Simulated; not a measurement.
Runs of the program on NaBi. It takes space group P4/mmm (No. 123, tetragonal). The conventional cell has a = 3.405 Å, b = 3.405 Å, c = 4.867 Å, α = 90.00°, β = 90.00°, γ = 90.00°. Bi (site symmetry 4/mmm) has 4 Bi at 3.41 Å and 8 Na at 3.42 Å as nearest neighbours. Na (site symmetry 4/mmm) has 4 Na at 3.41 Å and 8 Bi at 3.42 Å as nearest neighbours. The cell is a database's computed one.

```tsv
task	level	cell	k mesh	cutoff (eV)	gap on the mesh (eV)	pressure (GPa)	relaxed volume (Å³/atom)
relaxation of cell and atoms	BLYP	relaxed	8 × 8 × 6	-	-	0.0	30.58
band structure	revPBE	as given	8 × 8 × 6	163	-	(a)	-
phonons	PBEsol	as given	6 × 6 × 5	177	none	-	-
relaxation of cell and atoms	revPBE	relaxed	8 × 8 × 6	-	-	0.0	(b)
relaxation of cell and atoms	LDA	relaxed	8 × 8 × 6	-	-	0.0	26.47
relaxation of cell and atoms	BLYP+D4	relaxed	8 × 8 × 6	-	-	0.0	28.32
elastic constants	LDA	as given	6 × 6 × 5	177	none	-1.9	-
```

Alike in all rows: potentials or basis all-electron LAPW, scalar-relativistic; no spin polarisation; smearing fermi-dirac 0.05 eV; basis error allowed 0.001 eV/atom.

Q: Fill in the values left out.

A: (a) 1.9; (b) 29.99.

Caveats: spin-orbit coupling is left out, which moves the levels of the heavy elements; the k mesh is thin for a metal, which can move the energy by tens of meV per atom (some runs); a metal's response needs a denser mesh (some runs); the elastic tensor has a negative eigenvalue, so either the cell is unstable as it stands or the mesh is too thin (some runs).

A k mesh can miss the band edges, and the runs leave out spin-orbit coupling on Bi.

A gap of «none» marks a metal or a gap under the smearing width.

Runs at the PBE level aren't shown here.

Wall time of the runs: revPBE band structure (2 atoms), 36 s; PBEsol phonon run, 67 s; BLYP+D4 cell relaxation (2 atoms), 74 s; BLYP cell relaxation (2 atoms), 85 s; LDA cell relaxation (2 atoms), 86 s; revPBE cell relaxation (2 atoms), 88 s; LDA elastic-constant run (2 atoms), 3 min. They ran on one thread of Intel Xeon at 2.5 GHz (Skylake/Cascade Lake). Each time covers all that its run computed. The hosts were shared, and the program was a development build.
